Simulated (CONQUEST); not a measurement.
## K2Se under changes of volume

One of the cells (37.690 Å³/atom); the others are scaled copies at fixed shape and fractional positions:

```
Se K
1.0
     5.42775    0.00000    0.00000
     0.00000    5.42775    0.00000
     0.00000    0.00000    7.67600
Se K
2 4
Direct
  0.00000 0.00000 0.00000
  0.50000 0.50000 0.50000
  0.00000 0.50000 0.25000
  0.50000 0.00000 0.75000
  0.00000 0.50000 0.75000
  0.50000 0.00000 0.25000
```

* Program: CONQUEST 1.3
* Functional: PBEsol
* Potentials or basis: PseudoDojo NC PBEsol, DZP, grid of 60 × 60 × 72 points
* k mesh: 5 × 5 × 4
* Occupations: fermi-dirac, width 0.05 eV
* Spin: no spin polarisation

| volume (Å³/atom) | energy over the lowest point (meV/atom) | pressure (GPa) | gap on the mesh (eV) |
| --- | --- | --- | --- |
| 35.428 | 3.23 | 0.7 | 2.26 |
| 36.182 | 0.67 | 0.3 | 2.21 |
| 36.936 | 0.00 | 0.0 | 2.16 |
| 37.690 | 1.32 | -0.5 | 2.11 |
| 38.444 | ? | ? | ? |
| 39.197 | 7.68 | -1.0 | 2.02 |
| 39.951 | 13.06 | -1.3 | 1.98 |

**Question.** What does the run at 38.444 Å³/atom give?

**Answer.** Energy over the lowest point 3.90 meV/atom; pressure -0.6 GPa; gap on the mesh 2.07 eV.

Worked out: A Birch-Murnaghan fit of order 3 (a polynomial in V^(-2/3)) to the other rows has its minimum at 36.82 Å³/atom with B0 = V·E''(V) = 18.0 GPa and B' = 4.3. It gives 3.80 meV/atom at 38.444 Å³/atom, against the run's 3.90, and -dE/dV = -0.7 GPa, against -0.6. A straight line through the other rows of the gap, of slope -2.34 eV per unit of ln V, gives 2.07 eV, against the run's 2.07.

Energies are extrapolated to zero smearing.

Caveats: an odd mesh through Γ misses points on the zone boundary, where band edges often lie; the basis of atomic orbitals isn't converged, which shifts pressures, moduli and gaps; the run breaks the cell's symmetry a little (some runs). Spin-orbit coupling on Se is left out.

Run times: 7 timed runs behind this (PBEsol equation of state) took 3.9 to 5.5 min of wall time each (median 4.4 min), on one thread of Intel Xeon Platinum 8259CL (Skylake/Cascade Lake). Launch command: `OMP_NUM_THREADS=1 Conquest`. The hosts were shared with other jobs, which can slow a run.
